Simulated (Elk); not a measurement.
Wanted: the native input for an Elk 11.2.3 (patched build) run.

```yaml
Task: single point
Functional: PBE
Potentials_or_basis: APW+lo
rgkmax: 8
k_mesh: 7 × 7 × 1
Occupations: fermi-dirac, width 0.05 eV
Spin: no spin polarisation
tasks: "[0, 33, 43, 53]"
Muffin-tin_radii: Ti 2.4 bohr
gmaxvr: 14
lmaxapw: 9
lmaxo: 8
nrmtscf: 1.5
nempty: 8
epspot: 1e-06
epsengy: 1e-05
maxscl: 120
tforce: yes
tshift: no
```

Slab: Ti, a slab with vacuum.

```
Ti
1.0
     2.95000    0.00000    0.00000
    -1.47500    2.55477    0.00000
     0.00000    0.00000   24.37200
Ti
5
Direct
  0.33333 0.66667 0.30773
  0.66667 0.33333 0.40387
  0.33333 0.66667 0.50000
  0.66667 0.33333 0.59613
  0.33333 0.66667 0.69227
```

The cell isn't the ideal one: the (0 0 1) slab of Ti, cut from the database cell, not relaxed.

One way to write it, as run:

elk.in

```
tasks
  0
  33
  43
  53

xctype
  20

rgkmax
  8.0

gmaxvr
  14.0

lmaxapw
  9

lmaxo
  8

nrmtscf
  1.5

nempty
  8

epspot
  1e-06

epsengy
  1e-05

maxscl
  120

stype
  3

swidth
  0.001837466

tforce
  .true.

plot3d
  0 0 0
  1 0 0
  0 1 0
  0 0 1
  11 11 88

tshift
  .false.

sppath
  './'

avec
  5.57468802436 0.00000000000 0.00000000000
  -2.78734401221 4.82782144729 0.00000000000
  0.00000000000 0.00000000000 46.05640510938

atoms
  1
  'Ti.in'
  5
  0.3333333333 0.6666666666 0.3077301822   0.000 0.000 0.000
  0.6666666667 0.3333333334 0.4038650911   0.000 0.000 0.000
  0.3333333333 0.6666666666 0.5000000000   0.000 0.000 0.000
  0.6666666667 0.3333333334 0.5961349089   0.000 0.000 0.000
  0.3333333333 0.6666666666 0.6922698178   0.000 0.000 0.000

ngridk
  7 7 1
```

Ti.in

```
 'Ti'                                       : spsymb
 'titanium'                                 : spname
  -22.0000                                  : spzn
   87256.20317                              : spmass
  0.426401E-06    2.4000    49.1981    500    : rminsp, rmt, rmaxsp, nrmt
   9                                        : nstsp
   1   0   1   2.00000  T                   : nsp, lsp, ksp, occsp, spcore
   2   0   1   2.00000  T
   2   1   1   2.00000  T
   2   1   2   4.00000  T
   3   0   1   2.00000  F
   3   1   1   2.00000  F
   3   1   2   4.00000  F
   3   2   2   2.00000  F
   4   0   1   2.00000  F
   1                                        : apword
    0.1500   0  F                           : apwe0, apwdm, apwve
   0                                        : nlx
   5                                        : nlorb
   0   2                                    : lorbl, lorbord
    0.1500   0  F                           : lorbe0, lorbdm, lorbve
    0.1500   1  F
   1   2                                    : lorbl, lorbord
    0.1500   0  F                           : lorbe0, lorbdm, lorbve
    0.1500   1  F
   2   2                                    : lorbl, lorbord
    0.1500   0  F                           : lorbe0, lorbdm, lorbve
    0.1500   1  F
   0   2                                    : lorbl, lorbord
    0.1500   0  F                           : lorbe0, lorbdm, lorbve
   -2.2872   0  T
   1   2                                    : lorbl, lorbord
    0.1500   0  F                           : lorbe0, lorbdm, lorbve
   -1.4164   0  T
```

Potentials or basis: APW+lo.

The run is started by

```sh
$ OMP_NUM_THREADS=8 elk
```

It gave:

```json
{
 "Largest force": "0.664 eV/Å",
 "Band gap on the k mesh": "none (metal or under the smearing width)",
 "Work function": "4.47 eV",
 "Density of states at the Fermi level": "9.79 states/eV per cell"
}
```

Caveat: levels beside a vacuum are less certain in this program; with lmaxo under 10 this program's forces and energies of distorted or low-symmetry cells aren't converged; forces at this basis size can be off by some per cent.

Wall time 72 s on 8 threads of Arm Neoverse V2, on a shared host, peak memory 0.63 GiB.
